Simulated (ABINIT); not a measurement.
Runs of ABINIT 10.8.3 (patched build) on In2Au. It takes space group Fm-3m (No. 225, cubic). Conventional cell: a = 6.502 Å, b = 6.502 Å, c = 6.502 Å, α = 90.00°, β = 90.00°, γ = 90.00°. Around Au (site symmetry m-3m) lie 8 In at 2.82 Å. In (site symmetry -43m) has 4 Au at 2.82 Å as nearest neighbours. 

```csv
task,level,k mesh,cutoff (eV),fine-grid cutoff,mesh quality,gap on the mesh (eV),pressure (GPa)
single point,r2SCAN,6 × 6 × 6,707,1306.15 eV,not flagged,none,2.3
single point,PBEsol,3 × 3 × 3,599,1197.3 eV,coarse,none,(b)
single point,PBEsol,9 × 9 × 9,599,1197.3 eV,not flagged,none,(a)
band structure,PBEsol,7 × 7 × 7,599,1197.3 eV,not flagged,none,1.4
band structure,PW91,7 × 7 × 7,599,1197.3 eV,not flagged,none,6.0
```

Alike in all rows: potentials or basis JTH PAW PBE v2.0; no spin polarisation; cell as given; smearing fermi-dirac 0.05 eV.

Question: Estimate the missing entries.

Answer: (a) 1.3; (b) 0.8.

Caveats: some runs use coarse meshes; the PAW data sets were made with another functional, which shifts forces and pressure a little; spin-orbit coupling is left out, which moves the levels of the heavy elements (some runs).

A k mesh can miss the band edges, and the runs leave out spin-orbit coupling on Au, In.

A gap of «none» marks a metal or a gap under the smearing width.

Wall-clock times with 3 atoms in the input: PBEsol single point (2 runs), 37 s to 3.8 min each; r2SCAN single point, 4.3 min; PBEsol band structure, 6.5 min; PW91 band structure, 8.5 min. They ran on one thread of Arm Neoverse V1. Launch command: `abinit run.abi > log 2>&1`. This isn't a like-for-like benchmark. The hosts were shared with other jobs.
